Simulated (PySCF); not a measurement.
## TaC: density of states with PBEsol

The system is TaC.

```
Ta C
1.0
     0.00000    2.22300    2.22300
     2.22300    0.00000    2.22300
     2.22300    2.22300    0.00000
Ta C
1 1
Direct
  0.00000 0.00000 0.00000
  0.50000 0.50000 0.50000
```

```json
{"Program": "PySCF 2.14.0", "Task": "density of states", "Functional": "PBEsol", "Potentials or basis": "DZVP-MOLOPT-SR/GTH-PBE (potentials made for PBE)", "k mesh": "10 × 10 × 10", "Occupations": "fermi-dirac, width 0.05 eV", "Spin": "no spin polarisation", "Symmetry": "yes", "Density cutoff": "168 Ha", "Exponents discarded below (exp_to_discard)": "0.02 1/bohr^2", "Potentials": "C GTH-PBE-q4, Ta GTH-PBE-q13", "Gaussian width of the DOS": "0.15 eV", "conv_tol": "1e-07 Ha", "max_cycle": "60", "Coulomb method": "multigrid"}
```

| Property | Result |
| --- | --- |
| Band gap on the k mesh | none (metal or under the smearing width) |
| Mulliken charges | Ta +0.20; C -0.20 e |

Levels at points of the mesh, in eV from the Fermi level:
```csv
k point,band 5,band 6,band 7,band 8,band 9,band 10,band 11,band 12,band 13,band 14
"(0.00, 0.00, 0.00)",-14.79,-1.29,-1.29,-1.29,-0.53,-0.53,-0.53,0.74,0.74,7.33
"(0.50, 0.50, 0.00)",-12.66,-4.59,-4.58,-1.75,-1.75,2.75,4.27,4.27,7.05,8.75
"(0.50, 0.50, 0.50)",-10.27,-8.76,-5.46,-5.46,2.88,2.88,3.95,5.91,10.28,10.28
```

States per cell in windows of 0.5 eV (zero at the Fermi level; states under -8 eV left out):
```
from (eV)  total
     -8.0   0.17
     -7.5   0.33
     -7.0   0.39
     -6.5   0.38
     -6.0   0.29
     -5.5   1.13
     -5.0   1.54
     -4.5   0.66
     -4.0   0.41
     -3.5   0.26
     -3.0   0.18
     -2.5   0.15
     -2.0   0.18
     -1.5   0.26
     -1.0   0.23
     -0.5   0.32
      0.0   0.26
      0.5   0.49
      1.0   0.32
      1.5   0.53
      2.0   0.65
      2.5   0.75
      3.0   0.82
      3.5   0.94
      4.0   0.79
      4.5   0.33
      5.0   0.38
      5.5   0.19
      6.0   0.19
      6.5   0.50
      7.0   0.54
      7.5   0.47
```

Wall time 10 min on 4 threads of Intel(R) Xeon(R) Platinum 8488C (Sapphire Rapids), on a shared host, peak memory 5.5 GiB.

Caveat: Mulliken charges move with the basis; the basis of atomic orbitals isn't converged, which shifts pressures, moduli and gaps. Spin-orbit coupling is left out, which matters for the levels of Ta.
